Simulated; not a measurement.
# P on a S site in ZnS

The calculation used an electronic-structure code, DFT PBE, scalar-relativistic, plane waves, PAW. Run with 420 eV cutoff, 2×2×2 k-mesh, Gaussian smearing of 0.01 eV, collinear spin in charge 0 alone.

Host crystal, relaxed:

```
Zn S
1.0
     1.92310    1.11030    9.44929
    -1.92310    1.11030    9.44929
     0.00000   -2.22061    9.44929
Zn S
3 3
Direct
  0.99997 0.99997 0.99997
  0.22225 0.22225 0.22225
  0.44453 0.44453 0.44453
  0.08330 0.08330 0.08330
  0.52785 0.52785 0.52785
  0.30543 0.30543 0.30543
```

Supercell of 30 atoms, rows in host cell vectors: 1 -2 1; 0 -1 0; 3 -1 -2. Atoms relax at the host's cell from a start displaced at random by 0.05 Å near the defect, so other minima may exist. The cell is small, so energies carry finite-size errors of tenths of an eV. The host's Kohn–Sham gap is 2.06 eV.

Starting moments were lost in some runs.

Defect: P on a S site at (0.083, 0.083, 0.083) of the host cell, charge -1.

(1) Give the relaxed supercell.

## Answers

(1)
```
Zn P S
1.0
     5.76931   -3.33091    0.00000
     1.92310   -1.11030   -9.44929
     7.69241    6.66182    0.00000
Zn P S
15 1 14
Direct
  0.00249 0.99183 0.00028
  0.40120 0.99804 0.19873
  0.79832 0.99821 0.39931
  0.19734 0.99816 0.60122
  0.59957 0.99809 0.80183
  0.22299 0.33601 0.00020
  0.62139 0.33289 0.20032
  0.01994 0.33231 0.40019
  0.41988 0.33220 0.60027
  0.82158 0.33289 0.80013
  0.43427 0.67146 0.00031
  0.85106 0.66924 0.19419
  0.24117 0.66862 0.39833
  0.63924 0.66853 0.60231
  0.04499 0.66933 0.80638
  0.08354 0.74961 0.00031
  0.48339 0.74942 0.20217
  0.87872 0.74932 0.40291
  0.28133 0.74935 0.59768
  0.68527 0.74943 0.79841
  0.53094 0.41682 0.00023
  0.92584 0.41519 0.20172
  0.32469 0.41704 0.40044
  0.72492 0.41695 0.60002
  0.12737 0.41523 0.79874
  0.30464 0.08690 0.00029
  0.70273 0.08536 0.20112
  0.10402 0.08278 0.40021
  0.50396 0.08272 0.60030
  0.90361 0.08535 0.79941
```
Around the defect: 4 Zn at 2.29 Å. The run ended with a moment of 0.00 μB (no spin polarisation).

This form isn't the usual stable structure of the compound.

Wall time of the runs with 30 atoms in the input, where recorded: PBE single point, 16 s on 4 threads of Arm Neoverse V2; PBE relaxation (3 runs), 77 s to 7.4 min each on 4 threads of Arm Neoverse V1. Launch command: `dft run input.yaml --threads 4 --pin off --max-ram 10240MiB --backend cpu --events-out ev --progress --plain --runs-dir out`. This isn't a like-for-like benchmark. The machines were shared, and the program was a development build.
